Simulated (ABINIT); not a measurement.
P2W, 6 atoms in the cell. The typed cell holds 6 atoms: a = 4.536 Å, b = 4.536 Å, c = 7.466 Å, α = 117.36°, β = 117.36°, γ = 40.88°.  The cell isn't the ideal one: atoms moved at random, drawn with an rms of 0.05 Å.

| Item | Value |
| --- | --- |
| Program | ABINIT 10.8.3 (patched build) |
| Task | single point |
| Functional | PBEsol |
| Potentials or basis | JTH PAW PBE v2.0 |
| Cutoff | 544 eV |
| k mesh | 9 × 9 × 4 |
| Occupations | fermi-dirac, width 0.05 eV |
| Spin | no spin polarisation |
| Fine-grid cutoff | 1088.46 eV |

Potentials or basis: JTH PAW PBE v2.0.

Run with:

```console
$ mpirun --bind-to none -np 4 abinit run.abi > log 2>&1
```

Hardware: 4 MPI ranks on Arm Neoverse V2 (shared host).

Estimate the wall time of this run.

Wall time 3.1 min on 4 MPI ranks on Arm Neoverse V2, with other jobs on the host, peak memory 0.92 GiB a rank. Counts: scf iterations 15, mpi ranks 4, k points 163, bands 29, plane waves 2547.
